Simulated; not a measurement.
**Relaxing HfCl4**

All numbers below come from an electronic-structure code, DFT PBE, scalar-relativistic, plane waves, PAW. Cutoff 420 eV, Γ-centred k mesh, Gaussian smearing, no spin polarisation in the final step.

A relaxed cell is given with its space group left out.

```xyz
10
Lattice="7.0066 0.0000 0.0000 0.0000 8.3247 0.0000 -1.8255 0.0000 6.0527" Properties=species:S:1:pos:R:3 pbc="T T T"
Hf    2.1341    5.3831    4.5395
Hf    3.0469    2.9416    1.5132
Cl    1.1555    3.3653    3.0856
Cl    3.1128    3.3653    5.9934
Cl    1.8154    1.4435    0.2402
Cl    4.2784    1.4435    2.7861
Cl    3.3656    6.8812    5.8125
Cl    0.9027    6.8812    3.2665
Cl    2.0682    4.9594    0.0593
Cl    4.0256    4.9594    2.9670
```

Energies over the elements count from the elements' standard structures at the same level (Cl₂ as a molecule), with no empirical corrections.

What space group does it have?

P2/c (No. 13). Conventional cell: a = 7.007 Å, b = 8.325 Å, c = 6.322 Å, β = 106.8°. Hf has 2 Cl at 2.32 Å, 2 Cl at 2.50 Å and 2 Cl at 2.67 Å; Cl on Wyckoff site g (4 atoms of the primitive cell) is coordinated by 1 Hf at 2.50 Å and 1 Hf at 2.67 Å; Cl on Wyckoff site g (4 atoms of the primitive cell) is coordinated by 1 Hf at 2.32 Å.

What is its formation energy per atom?

-1.875 eV/atom.

Is it a metal?

No, the gap on the 4×4×4 mesh is 4.18 eV.

The final run used a 4×4×4 mesh on its 10-atom cell and 0.02 eV smearing. Weakly bound directions are ill-defined at this level, which has no dispersion term. Spin–orbit coupling is left out.

Cost: 3 runs of about 29 core-minutes in all, on AMD EPYC 7R43 (Zen 3) (shared hosts).